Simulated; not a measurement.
NbRh3, DFT, LDA, all-electron LAPW, scalar-relativistic, run on 1 thread of Arm Neoverse V1 on a shared host.

The cell comes from COD entry 1539040, which wasn't checked; take it as a given geometry. The listed cell was then made from it by scaling, straining or moving an atom.

Command: `dft run input.yaml --threads 1 --pin off --max-ram 4096MiB --backend cpu --events-out ev --progress --plain --runs-dir out`

```yaml
crystal:
  lattice:
    - [3.89557, 0.0, 0.0]
    - [0.0, 3.89557, 0.0]
    - [0.0, 0.0, 3.857]
  atoms:
    - { symbol: Nb, position: [0.0, 0.0, 0.0] }
    - { symbol: Rh, position: [0.0, 0.5, 0.5] }
    - { symbol: Rh, position: [0.5, 0.0, 0.5] }
    - { symbol: Rh, position: [0.5, 0.5, 0.0] }
kpoints:
  mp_grid: { grid: [9, 9, 9] }
  band_path:
    path:
      - [0.0, 0.0, 0.0]
      - [0.0, 0.5, 0.0]
      - [0.5, 0.5, 0.0]
      - [0.0, 0.0, 0.0]
      - [0.0, 0.0, 0.5]
      - [0.0, 0.5, 0.5]
      - [0.5, 0.5, 0.5]
      - [0.0, 0.0, 0.5]
      - [0.0, 0.5, 0.0]
    npoints: 5
scf:
  occupations: { method: fermi_dirac, width: 0.05 }
hamiltonian:
  xc: lda
  pseudopotentials: { kind: all_electron, lapw: { basis_error: 0.0005 } }
output:
  forces: true
  stress: true
  eigenvalues: true
```

(1) How large is the problem that the program sets up?

(2) About how long does it take, and how much memory does it use?

## Answers

(1) 75 irreducible k-points, 619 plane waves at Γ, 66 bands.

(2) 3.3 min of wall time for 13 SCF iterations, with a peak of 0.94 GiB. Times on shared machines scatter by tens of per cent.
